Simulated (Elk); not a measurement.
Core levels of Cs

```
Cs
1.0
    -2.55385    2.55385    9.59607
     2.55385   -2.55385    9.59607
     2.55385    2.55385   -9.59607
Cs
2
Direct
  0.25000 0.75000 0.50000
  0.50000 0.50000 0.00000
```

Atoms are numbered in the order listed.

The cell is the one relaxed in the Materials Project (mp-3), not relaxed further here; entries there can be hypothetical.

The calculation used DFT, PBE, all-electron APW+lo, Dirac cores, scalar-relativistic bands (Elk 11.2.3 with local patches).

Settings: a Γ-centred 9×9×9 k mesh, Fermi–Dirac smearing of 0.0272 eV, R·Kmax = 8 on the mean sphere radius, lmax = 10, no spin polarisation; Elk's stock basis has no local orbital for empty d or f shells, so empty levels can lie too high; no run of a second program bears this one out, and levels, gaps and moments can depend on Elk's basis and start.

Levels are Kohn–Sham eigenvalues in eV below the Fermi level. Cores are solved by the Dirac equation on point nuclei, without Breit or QED terms; the bands are scalar-relativistic. These are initial-state values: measured binding energies are usually larger (except deep s levels of the heaviest atoms), while splittings and shifts carry over better.

Task: List the core levels of Cs1.

Result: 1s 35769.7, 2s 5606.7, 2p1/2 5274.2, 2p3/2 4921.9, 3s 1163.55, 3p1/2 1024.73, 3p3/2 957.21, 3d3/2 713.43, 3d5/2 699.09, 4s 217.37, 4p1/2 167.56, 4p3/2 153.79.

Task: What are the spin–orbit splittings of the core shells of Cs1?

Result: 2p 352.3 eV, 3p 67.5 eV, 3d 14.3 eV, 4p 13.8 eV.

Shifts from these values (positive: deeper below the Fermi level) under changes of the run:

```json
{"change": "functional LDA", "Cs1 1s (eV)": "-38.64", "Cs1 4p3/2 (eV)": "-0.49"}
{"change": "volume scaled by 0.97", "Cs1 1s (eV)": "-0.01", "Cs1 4p3/2 (eV)": "-0.01"}
{"change": "volume scaled by 1.06", "Cs1 1s (eV)": "+0.03", "Cs1 4p3/2 (eV)": "+0.03"}
{"change": "volume scaled by 0.9405", "Cs1 1s (eV)": "-0.03", "Cs1 4p3/2 (eV)": "-0.03"}
```

Cost: 5 timed runs behind this (inputs of 2 atoms) took 2.2 to 8.4 min of wall time each (median 7.1 min), on one thread of Arm Neoverse N1 (where recorded). Launch command of the longest: `OMP_NUM_THREADS=1 elk`. Some hosts were shared with other jobs.
